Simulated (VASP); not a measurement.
**HRh: single point with PBE**

The system is HRh.

```
CELL_PARAMETERS angstrom
0.00000 2.01248 2.01248
2.01248 0.00000 2.01248
2.01248 2.01248 0.00000
ATOMIC_POSITIONS crystal
H 0.50000 0.50000 0.50000
Rh 0.00000 0.00000 0.00000
```

The cell comes from a database or a generator and needn't be the stable form of this composition.

| Quantity | Value |
| --- | --- |
| Program | VASP 6.6.1 |
| Task | single point |
| Functional | PBE |
| Potentials or basis | VASP PAW PBE potentials, release 64 (H, Rh_pv) |
| Cutoff | 520 eV |
| k mesh | 20 × 20 × 20 |
| Occupations | gaussian, width 0.15 eV |
| Spin | no spin polarisation |
| Dipole correction | no |
| Further INCAR settings | ALGO = Fast; EDIFF = 1e-06; NBANDS = 15 |

| Item | Value |
| --- | --- |
| Pressure | 2.8 GPa |
| Band gap on the k mesh | none (metal or under the smearing width) |

Levels at points of the mesh, in eV from the Fermi level:
| k point | band 5 | band 6 | band 7 | band 8 | band 9 | band 10 | band 11 | band 12 |
| --- | --- | --- | --- | --- | --- | --- | --- | --- |
| (0.00, 0.00, 0.00) | -2.84 | -2.84 | -2.84 | -1.31 | -1.31 | 11.41 | 15.04 | 16.86 |
| (0.50, 0.00, 0.00) | -5.46 | -3.17 | -3.17 | 0.02 | 0.02 | 5.97 | 9.71 | 18.37 |
| (0.50, 0.50, 0.00) | -5.17 | -0.09 | 0.44 | 0.44 | 1.51 | 5.75 | 10.03 | 10.03 |

Wall time 29 s on 1 thread of Intel(R) Xeon(R) Platinum 8488C (Sapphire Rapids), with other jobs on the host, peak memory 0.18 GiB.
